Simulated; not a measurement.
A plane-wave DFT run (scalar-relativistic PAW potentials unless the input names others): input and command.

```yaml
crystal:
  lattice:
    - [6.2604168406, 0.0, -5.0180433216]
    - [-3.1302084203, -5.4216800222, -5.0180433216]
    - [-3.1302084203, 5.4216800222, -5.0180433216]
  atoms:
    - { symbol: Al, position: [0.1676259235, 0.3379248345, 0.0012885302], spin: 2.0 }
    - { symbol: Al, position: [0.3328429507, 0.5023466186, 0.6659040233] }
    - { symbol: Al, position: [0.0012885302, 0.1676259235, 0.3379248345] }
    - { symbol: Al, position: [0.8325406901, 0.4921768218, 0.1690233997] }
    - { symbol: Al, position: [0.4921768218, 0.1690233997, 0.8325406901] }
    - { symbol: Al, position: [0.6659040233, 0.3328429507, 0.5023466186] }
    - { symbol: Al, position: [0.3379248345, 0.0012885302, 0.1676259235] }
    - { symbol: Al, position: [-0.0013171553, 0.6655134463, 0.8309905971], spin: 0.1 }
    - { symbol: Al, position: [0.1690233997, 0.8325406901, 0.4921768218] }
    - { symbol: Al, position: [0.6655134463, 0.8309905971, -0.0013171553], spin: 0.1 }
    - { symbol: Al, position: [0.8309905971, -0.0013171553, 0.6655134463], spin: 0.1 }
    - { symbol: Al, position: [0.5023466186, 0.6659040233, 0.3328429507] }
    - { symbol: Al, position: [0.8367079795, 0.1611340908, -0.0001070861], spin: 0.1 }
    - { symbol: Al, position: [0.0010143581, 0.3374571242, 0.6651811093] }
    - { symbol: Al, position: [0.6651811093, 0.0010143581, 0.3374571242] }
    - { symbol: Al, position: [0.5010733047, 0.3314303873, 0.1679251906] }
    - { symbol: Al, position: [0.1611340908, -0.0001070861, 0.8367079795], spin: 0.1 }
    - { symbol: Al, position: [0.3314303873, 0.1679251906, 0.5010733047] }
    - { symbol: Al, position: [-0.0001070861, 0.8367079795, 0.1611340908], spin: 0.1 }
    - { symbol: Al, position: [0.6679802912, 0.4976271196, 0.833817085] }
    - { symbol: Al, position: [0.833817085, 0.6679802912, 0.4976271196] }
    - { symbol: Al, position: [0.3374571242, 0.6651811093, 0.0010143581] }
    - { symbol: Al, position: [0.4976271196, 0.833817085, 0.6679802912] }
    - { symbol: Al, position: [0.1679251906, 0.5010733047, 0.3314303873] }
    - { symbol: "N", position: [0.0439122153, 0.221054111, 0.8685717754] }
    - { symbol: "N", position: [0.2062105079, 0.3754571374, 0.5373954035] }
    - { symbol: "N", position: [0.8685717754, 0.0439122153, 0.221054111] }
    - { symbol: "N", position: [0.7057799373, 0.3669242084, 0.0387259883] }
    - { symbol: "N", position: [0.3669242084, 0.0387259883, 0.7057799373] }
    - { symbol: "N", position: [0.5373954035, 0.2062105079, 0.3754571374] }
    - { symbol: "N", position: [0.221054111, 0.8685717754, 0.0439122153] }
    - { symbol: "N", position: [0.8709041003, 0.5402981935, 0.7027515278] }
    - { symbol: "N", position: [0.0387259883, 0.7057799373, 0.3669242084] }
    - { symbol: "N", position: [0.5402981935, 0.7027515278, 0.8709041003] }
    - { symbol: "N", position: [0.7027515278, 0.8709041003, 0.5402981935] }
    - { symbol: "N", position: [0.3754571374, 0.5373954035, 0.2062105079] }
    - { symbol: "N", position: [0.0406511671, 0.3715523414, 0.2081085813] }
    - { symbol: "N", position: [0.2070968876, 0.5430448865, 0.8723363854] }
    - { symbol: "N", position: [0.8723363854, 0.2070968876, 0.5430448865] }
    - { symbol: "N", position: [0.7061838836, 0.536798125, 0.3735983515] }
    - { symbol: "N", position: [0.3715523414, 0.2081085813, 0.0406511671] }
    - { symbol: "N", position: [0.536798125, 0.3735983515, 0.7061838836] }
    - { symbol: "N", position: [0.2081085813, 0.0406511671, 0.3715523414] }
    - { symbol: "N", position: [0.8670244766, 0.6916216659, 0.0399726701], spin: 0.1 }
    - { symbol: "N", position: [0.0399726701, 0.8670244766, 0.6916216659], spin: 0.1 }
    - { symbol: "N", position: [0.5430448865, 0.8723363854, 0.2070968876] }
    - { symbol: "N", position: [0.6916216659, 0.0399726701, 0.8670244766], spin: 0.1 }
    - { symbol: "N", position: [0.3735983515, 0.7061838836, 0.536798125] }
    - { symbol: F, position: [0.9564793932, 0.9564793932, 0.9564793932], spin: 0.1 }
  host:
    lattice:
      - [3.1302084203, 0.0, 0.0]
      - [-1.5651042101, 2.7108400111, 0.0]
      - [0.0, 0.0, 5.0180433216]
    atoms:
      - { symbol: Al, position: [0.6666666667, 0.3333333333, 0.4992342258] }
      - { symbol: Al, position: [0.3333333333, 0.6666666667, 0.9992342258] }
      - { symbol: "N", position: [0.6666666667, 0.3333333333, 0.8807657742] }
      - { symbol: "N", position: [0.3333333333, 0.6666666667, 0.3807657742] }
basis:
  ecutwfc: 420
  xc_grid: 2
kpoints:
  mp_grid: { grid: [3, 3, 3], shift: [0.0, 0.0, 0.0] }
hamiltonian:
  xc: pbe
scf:
  occupations: { method: gaussian, width: 0.01 }
  max_iter: 75
output:
  forces: true
  eigenvalues: true
```

```bash
dft run input.yaml --threads 4 --pin off --max-ram 8192MiB --backend cpu --events-out ev --progress --plain --runs-dir out
```

Q: Will this input run?

A: The program refuses it, because of a moment without spin polarisation (magnetization: {"spin_polarized": true} → not typed; crystal.atoms[0].spin: not typed → 2.0). With the sound run's settings it is accepted.

Abridged log:
```
Error: inconsistent input (magnetization.spin_polarized): false but per-atom `spin:`, `per_species`, `initial_magnetization`, `magnetic_field`, or `spin_locking` is set
```

Cost: 1 run of about 0.012 core-minutes, on AMD EPYC 9R45 (Zen 5) (shared hosts).